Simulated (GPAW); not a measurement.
# Ni (Fm-3m) in GPAW: a series of runs

One crystal, Ni, is run at these levels: BLYP+D4, PBE; tasks: relaxation of cell and atoms, single point.

Everything below comes from runs of GPAW 26.7.0. Logs are shortened: lines on timing, memory, paths and dates and some standing lists are left out, and cuts for length are marked. The log counts tension as positive stress, the text compression.

**1. The structure**

It takes space group Fm-3m (No. 225, cubic). The conventional cell has a = 3.475 Å, b = 3.475 Å, c = 3.475 Å, α = 90.00°, β = 90.00°, γ = 90.00°. Ni (site symmetry m-3m) is surrounded by 12 Ni at 2.46 Å.

**2. Relaxation of cell and atoms, BLYP+D4, collinear spin, ferromagnetic start**

The input, run.py:

```python
from ase.calculators.mixing import SumCalculator
from ase.filters import FrechetCellFilter
from ase.io import read, write
from ase.optimize import BFGS
from dftd4.ase import DFTD4
from gpaw import GPAW, PW, setup_paths

setup_paths.insert(0, '.')

atoms = read('POSCAR')
atoms.set_initial_magnetic_moments([1.0])

calc = GPAW(mode=PW(600),
            xc='BLYP',
            kpts={'size': (13, 13, 13), 'gamma': True},
            occupations={'name': 'fermi-dirac', 'width': 0.05},
            nbands=17,
            convergence={'density': 1e-05, 'forces': 0.0001},
            eigensolver='davidson',
            maxiter=150,
            txt='gpaw.txt')
atoms.calc = SumCalculator([calc, DFTD4(method='blyp')])
opt = BFGS(FrechetCellFilter(atoms), trajectory='relax.traj', logfile='-')
done = opt.run(fmax=0.01, steps=60)
calc.write('gs.gpw')
write('result.traj', atoms)
print('Converged:', done)
print('Cell:', atoms.cell.cellpar().round(4))
print('Volume:', round(atoms.get_volume(), 4))
print(atoms.get_scaled_positions().round(5))
```

The input, POSCAR:

```
Ni
1.0
    0.0000000000      1.7375729330      1.7375729330
    1.7375729330      0.0000000000      1.7375729330
    1.7375729330      1.7375729330      0.0000000000
Ni
1
Direct
    0.0000000000      0.0000000000      0.0000000000
```

Potentials or basis: PAW data sets generated in the run's folder for this functional, pw.

Launch:

```console
> gpaw-setup -f BLYP Ni
> OMP_NUM_THREADS=1 python run.py
```

gpaw.txt:

```text
__  _  _
 | _ |_)|_||  |
 |__||  | ||/\| - 26.7.0

Input parameters:
  mode=PW(ecut=600.0),
  convergence={'density': 1e-05, 'forces': 0.0001},
  eigensolver=Davidson(niter=2),
  kpts=MonkhorstPack(size=(13, 13, 13), gamma=True),
  maxiter=150,
  nbands=17,
  occupations=Occupations(name='fermi-dirac', width=0.05),
  xc=XC(name='BLYP')

Diagonalizing LCAO Hamiltonian
Converting LCAO to pw mode

       Ni

Atoms  # Å, Bohr magnetons
|   | symbol |        x |        y |        z |    initial magnetic moments |
|---|--------|----------|----------|----------|-----------------------------|
| 0 |     Ni | 0.000000 | 0.000000 | 0.000000 | ( 0.0000,  0.0000,  1.0000) |

Unit cell  # Å
| periodic |        x |        y |        z |  lengths |    angles |
|----------|----------|----------|----------|----------|-----------|
|      yes | 0.000000 | 1.737573 | 1.737573 | 2.457299 | 60.000000 |
|      yes | 1.737573 | 0.000000 | 1.737573 | 2.457299 | 60.000000 |
|      yes | 1.737573 | 1.737573 | 0.000000 | 2.457299 | 60.000000 |

Number of symmetries: 48
Symmetry operations  # r_c * U_cc + t_c -> r_c
|    | kind |            matrix            |
|----|------|------------------------------|
|  0 |  σ   |  1, 0, 0,  1, 0,-1,  1,-1, 0 |
|  1 |  C2  |  1, 0, 0,  1,-1, 0,  1, 0,-1 |
|  2 |  E   |  1, 0, 0,  0, 1, 0,  0, 0, 1 |
|  3 |  σ   |  1, 0, 0,  0, 0, 1,  0, 1, 0 |
|  4 |  C4  |  1, 0,-1,  1, 0, 0,  1,-1, 0 |
|  5 |  S6  |  1, 0,-1,  1,-1, 0,  1, 0, 0 |
|  6 |  σ   |  1, 0,-1,  0, 1,-1,  0, 0,-1 |
|  7 |  C3  |  1, 0,-1,  0, 0,-1,  0, 1,-1 |
|  8 |  S6  |  1,-1, 0,  1, 0, 0,  1, 0,-1 |
[... 149 lines left out ...]
SCF iterations
|iter     | |      energy | eigst |  dens |force |  magmom |
|---------|-|-------------|-------|-------|------|---------|
|iter:   1| |   -6.186545 | -0.08 |       |      |  +1.0009|
|iter:   2| |   -6.190872 | -1.35 | -1.36 |      |  +0.9828|
|iter:   3| |   -6.240310 | -2.62 | -1.42 |      |  +0.8061|
|iter:   4| |   -6.255262 | -3.17 | -1.70 |      |  +0.6303|
|iter:   5| |   -6.255443 | -4.93 | -3.00 |      |  +0.6292|
|iter:   6| |   -6.255577c| -5.69 | -3.23 |      |  +0.6234|
|iter:   7| |   -6.255568c| -6.63 | -3.40 |      |  +0.6224|
|iter:   8| |   -6.255575c| -7.61c| -4.04 |      |  +0.6228|
|iter:   9| |   -6.255578c| -8.37c| -4.50 |      |  +0.6229|
|iter:  10| |   -6.255579c| -8.74c| -5.09c|      |  +0.6229|
|iter:  11| |   -6.255579c|-10.00c| -5.38c|-23.90c|  +0.6229|

Converged in 11 steps
Energy contributions relative to reference atoms: (reference = -41377.523449)

Energy contributions:
  Kinetic:          12.404891
  Coulomb:          -9.562312
  Zero:              0.042227
  External:          0.000000
  Xc:               -9.134494
  Entropy:          -0.011782
  Spinorbit:         0.000000
  ----------------------------
  Free energy:      -6.261470
[... 229 lines left out ...]
|iter:   1| |   -6.276921 |       |       |      |  +0.6229|
|iter:   2| |   -6.275558 | -5.02 | -2.20 |      |  +0.6226|
|iter:   3| |   -6.273542c| -4.89 | -2.29 |      |  +0.6220|
|iter:   4| |   -6.273560c| -5.66 | -2.96 |      |  +0.6224|
|iter:   5| |   -6.273615c| -5.13 | -3.10 |      |  +0.6233|
|iter:   6| |   -6.273616c| -6.86 | -3.87 |      |  +0.6235|
|iter:   7| |   -6.273616c| -7.96c| -3.97 |      |  +0.6238|
|iter:   8| |   -6.273616c| -9.60c| -4.72 |      |  +0.6238|
|iter:   9| |   -6.273616c|-10.01c| -4.84 |      |  +0.6238|
|iter:  10| |   -6.273616c|-11.92c| -6.15c|      |  +0.6238|
|iter:  11| |   -6.273616c|-13.06c| -6.85c|-25.75c|  +0.6238|

Converged in 11 steps
Energy contributions relative to reference atoms: (reference = -41377.523449)

Energy contributions:
  Kinetic:          11.597793
  Coulomb:          -8.926327
  Zero:              0.045732
  External:          0.000000
  Xc:               -8.984791
  Entropy:          -0.012048
  Spinorbit:         0.000000
  ----------------------------
  Free energy:      -6.279641
  Extrapolated:     -6.273616
[... 35 lines left out ...]
Stress tensor  # eV/Ang^3
|         x |         y |         z |
|-----------|-----------|-----------|
| -0.095846 | -0.000000 |  0.000000 |
| -0.000000 | -0.095846 |  0.000000 |
|  0.000000 |  0.000000 | -0.095846 |

Forces  # eV/Ang
|        x |       y |       z |
|----------|---------|---------|
| -0.00000 | 0.00000 | 0.00000 |  # Ni   0

Interpolating wave functions to new cell

       Ni

Atoms  # Å, Bohr magnetons
|   | symbol |        x |         y |         z |    initial magnetic moments |
|---|--------|----------|-----------|-----------|-----------------------------|
| 0 |     Ni | 0.000000 | -0.000000 | -0.000000 | ( 0.0000,  0.0000,  0.6558) |

Unit cell  # Å
| periodic |         x |         y |         z |  lengths |    angles |
|----------|-----------|-----------|-----------|----------|-----------|
|      yes | -0.000000 |  1.751966 |  1.751966 | 2.477654 | 60.000000 |
|      yes |  1.751966 | -0.000000 |  1.751966 | 2.477654 | 60.000000 |
|      yes |  1.751966 |  1.751966 | -0.000000 | 2.477654 | 60.000000 |

Number of symmetries: 48
Symmetry operations  # r_c * U_cc + t_c -> r_c
|    | kind |            matrix            |
|----|------|------------------------------|
|  0 |  σ   |  1, 0, 0,  1, 0,-1,  1,-1, 0 |
|  1 |  C2  |  1, 0, 0,  1,-1, 0,  1, 0,-1 |
|  2 |  E   |  1, 0, 0,  0, 1, 0,  0, 0, 1 |
|  3 |  σ   |  1, 0, 0,  0, 0, 1,  0, 1, 0 |
|  4 |  C4  |  1, 0,-1,  1, 0, 0,  1,-1, 0 |
|  5 |  S6  |  1, 0,-1,  1,-1, 0,  1, 0, 0 |
|  6 |  σ   |  1, 0,-1,  0, 1,-1,  0, 0,-1 |
|  7 |  C3  |  1, 0,-1,  0, 0,-1,  0, 1,-1 |
|  8 |  S6  |  1,-1, 0,  1, 0, 0,  1, 0,-1 |
[... 149 lines left out ...]
SCF iterations
|iter     | |      energy | eigst |  dens |force |  magmom |
|---------|-|-------------|-------|-------|------|---------|
|iter:   1| |   -6.283123 |       |       |      |  +0.6238|
|iter:   2| |   -6.282680 | -5.32 | -2.44 |      |  +0.6236|
|iter:   3| |   -6.282037c| -5.36 | -2.53 |      |  +0.6233|
|iter:   4| |   -6.282042c| -6.17 | -3.21 |      |  +0.6235|
|iter:   5| |   -6.282060c| -5.62 | -3.34 |      |  +0.6240|
|iter:   6| |   -6.282061c| -7.34 | -4.11 |      |  +0.6241|
|iter:   7| |   -6.282061c| -8.43c| -4.21 |      |  +0.6243|
|iter:   8| |   -6.282061c|-10.08c| -4.96 |      |  +0.6243|
|iter:   9| |   -6.282061c|-10.47c| -5.07c|      |  +0.6243|
|iter:  10| |   -6.282061c|-12.37c| -6.40c|-25.78c|  +0.6243|

Converged in 10 steps
Energy contributions relative to reference atoms: (reference = -41377.523449)

Energy contributions:
  Kinetic:          11.162095
  Coulomb:          -8.582874
  Zero:              0.047635
  External:          0.000000
  Xc:               -8.902818
  Entropy:          -0.012199
  Spinorbit:         0.000000
  ----------------------------
  Free energy:      -6.288160
  Extrapolated:     -6.282061
[... 35 lines left out ...]
Stress tensor  # eV/Ang^3
|         x |         y |         z |
|-----------|-----------|-----------|
| -0.082401 | -0.000000 | -0.000000 |
| -0.000000 | -0.082401 | -0.000000 |
| -0.000000 | -0.000000 | -0.082401 |

Forces  # eV/Ang
|        x |       y |        z |
|----------|---------|----------|
| -0.00000 | 0.00000 | -0.00000 |  # Ni   0

# Writing to gs.gpw (mode='')
```

Run time: 44 s. Hardware: 1 thread of Intel Xeon Platinum 8488C (Sapphire Rapids), shared host; peak memory 0.17 GiB.

Results:

| Property | Result |
| --- | --- |
| Free energy | -7.1813 eV |
| Relaxed volume | 10.75 Å³/atom |
| Relaxed cell | a = 2.478 Å, b = 2.478 Å, c = 2.478 Å, α = 60.00°, β = 60.00°, γ = 60.00° |
| Space group after relaxing (to 0.05 Å) | Fm-3m (No. 225) |
| Energy gained by relaxing | 4.4 meV/atom |
| Ionic steps | 3 |
| Pressure after relaxing | 0.1 GPa |
| Band gap on the k mesh | none (metal or under the smearing width) |
| Net moment | 0.62 μB per cell |
| Site moments | Ni +0.66 μB |
| Dispersion energy per atom | -0.893 eV |

The path:
```csv
step,energy change (eV),largest force (eV/Å),pressure (GPa),volume (Å³)
1,0.0000,0.0000,5.64,10.49
2,-0.0039,0.0000,2.00,10.66
3,-0.0044,0.0000,0.07,10.75
```

Final structure:
```
Ni
1.0
     0.00000    1.75197    1.75197
     1.75197    0.00000    1.75197
     1.75197    1.75197    0.00000
Ni
1
Direct
  0.00000 0.00000 0.00000
```

Levels at points of the mesh, in eV from the Fermi level:
Spin up:
```
           k point  band 6  band 7  band 8  band 9  band 10  band 11
(0.00, 0.00, 0.00)   -2.53   -2.53   -1.31   -1.31    24.02    27.52
```
Spin down:
| k point | band 6 | band 7 | band 8 | band 9 | band 10 | band 11 |
| --- | --- | --- | --- | --- | --- | --- |
| (0.00, 0.00, 0.00) | -1.78 | -1.78 | -0.74 | -0.74 | 23.88 | 27.53 |

Caveat: each step starts from the last one's moments, so a moment once lost doesn't come back; the stock nickel data set gives pressures a few GPa off other programs; the real-space grid changes only in steps as the cell moves; pairwise dispersion overbinds metals, which lowers pressure and volume.

(Part 1 of 2 ends here.)
